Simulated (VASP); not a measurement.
Mg3Sb2:

```
Sb Mg
1.0
     4.58200    0.00000    0.00000
    -2.29100    3.96813    0.00000
     0.00000    0.00000    7.24400
Sb Mg
2 3
Direct
  0.66667 0.33333 0.76500
  0.33333 0.66667 0.23500
  0.00000 0.00000 0.00000
  0.66667 0.33333 0.37000
  0.33333 0.66667 0.63000
```

* Program: VASP 6.6.1
* Task: relaxation of cell and atoms
* Functional: revPBE
* Dispersion: D3
* Potentials or basis: VASP PAW PBE potentials, release 64 (Sb, Mg)
* Cutoff: 600 eV
* k mesh: 7 × 7 × 4
* Occupations: fermi-dirac, width 0.05 eV
* Spin: no spin polarisation

At the start: pressure -0.2 GPa; volume 26.34 Å³/atom.

How do energy, volume and symmetry change on relaxing?

Over 8 steps the energy falls by 6.9 meV/atom and the volume is 26.00 Å³/atom (-1.3 %); space group P-3m1 (No. 164, to 0.05 Å).

The path:
| step | energy change (eV) | largest force (eV/Å) | pressure (GPa) | volume (Å³) |
| --- | --- | --- | --- | --- |
| 1 | 0.0000 | 0.4314 | -0.23 | 131.71 |
| 2 | -0.0221 | 0.2612 | -0.13 | 130.99 |
| 3 | -0.0297 | 0.0970 | 0.05 | 130.21 |
| 4 | -0.0333 | 0.0415 | -0.03 | 130.26 |
| 5 | -0.0344 | 0.0214 | -0.11 | 130.31 |
| 6 | -0.0344 | 0.0120 | -0.10 | 130.31 |
| 7 | -0.0345 | 0.0061 | 0.06 | 129.86 |
| 8 | -0.0345 | 0.0071 | 0.01 | 129.99 |

Final structure:
```xyz
5
Lattice="4.5543 0.0000 0.0000 -2.2771 3.9441 0.0000 0.0000 0.0000 7.2366" Properties=species:S:1:pos:R:3 pbc="T T T"
Sb    2.2771    1.3147    5.5971
Sb    0.0000    2.6294    1.6395
Mg    0.0000    0.0000    0.0000
Mg    2.2771    1.3147    2.6495
Mg    0.0000    2.6294    4.5871
```

Caveat: the PAW data sets were made with another functional, which shifts forces and pressure a little.

Run time: the revPBE+D3 cell relaxation behind this (5 atoms in its input) needed 3 min on one MPI rank of Intel Xeon Platinum 8559C (Emerald Rapids). Command: `mpirun -np 1 vasp_std > vasp.out`. The host was shared with other jobs, which can slow a run.
